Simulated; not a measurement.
**NbRh on a mismatched substrate**

The calculation used DFT PBE, scalar-relativistic, plane waves, PAW. Run with 420 eV cutoff, 14×14×12 k-mesh, Gaussian smearing of 0.10 eV, no spin polarisation.

Reference structure (relaxed):

```yaml
crystal:
  lattice:
    - [2.86302, 0.00000, 0.00000]
    - [0.00000, 2.86302, 0.00000]
    - [0.00000, 0.00000, 3.87359]
  atoms:
    - { symbol: Nb, position: [0.00000, 0.00000, 0.00000] }
    - { symbol: Rh, position: [0.50000, 0.50000, 0.50000] }
```

The a-b plane is strained alike in both directions, as on a substrate, while c and the atoms relax within the symmetry that the strain leaves. Stress is positive in compression; energies are free energies at the smearing used, per atom. In a metal the modulus and the response of c depend on the k mesh and the smearing, and in simple metals such as Al they can be off by tens of per cent.

| strain (%) | c (Å) | σ in plane (GPa) | ΔE (meV/atom) |
| --- | --- | --- | --- |
| -4.5 | 4.0373 | 18.31 | 74.42 |
| -3.0 | 3.9824 | 11.26 | 30.65 |
| -1.5 | 3.9309 | 4.91 | 6.94 |
| +0.0 | 3.8736 | -0.03 | 0.00 |
| +1.5 | 3.8151 | -4.22 | 6.36 |
| +3.0 | 3.7641 | -8.49 | 25.19 |
| +4.5 | 3.7124 | -12.03 | 56.17 |

**Question.** Get the biaxial modulus twice, from the stresses and from the energies of the innermost pair.

**Answer.** From stress: M = −Δσ/Δε = (4.91 − (-4.22)) / 0.030 = 304 GPa. Two in-plane directions each store σε/2, so the energy density is Mε²: M = (mean ΔE)/(V ε²) = 6.65 meV / (15.876 Å³ × 0.015²) × 0.16022 GPa Å³/meV = 298 GPa. The two agree.

**Question.** How well does Mε², with M from the stresses, predict the outermost points?

**Answer.** 61.0 meV predicted against 74.4 computed at -4.5 %; 61.0 meV predicted against 56.2 computed at +4.5 %. Compression costs more than stretching, the usual sign of bonds that stiffen as they shorten.

**Question.** How does c respond, and up to what thickness can a film with 1 % or 2 % misfit stay coherent on a thick substrate?

**Answer.** c answers with ε_c = −1.00 ε. In an isotropic solid that ratio is 2ν/(1 − ν), so ν = r/(2 + r) = 0.33. A film of thickness h stores Mε²h per area, 30.4 mJ/m² per nm at 1 %. The Matthews–Blakeslee balance for pure edge misfit dislocations, h = b/(8πf(1 + ν)) × (ln(h/b) + 1), with b taken as the in-plane vector a = 2.86 Å, solved by iteration, gives 2.8 nm at f = 1 % and 0.9 nm at 2 %. This is an isotropic estimate in which the moduli cancel; the real Burgers vector, glide system, anisotropy and slow kinetics can shift it by a factor of a few, mostly upward.

Wall-clock times with 2 atoms in the input, where recorded: PBE single point, 5.2 s; PBE cell relaxation (6 runs), 27 to 34 s each. They ran on one thread (processor not recorded). The times give a sense of scale, and aren't a controlled comparison. The program was a development build.
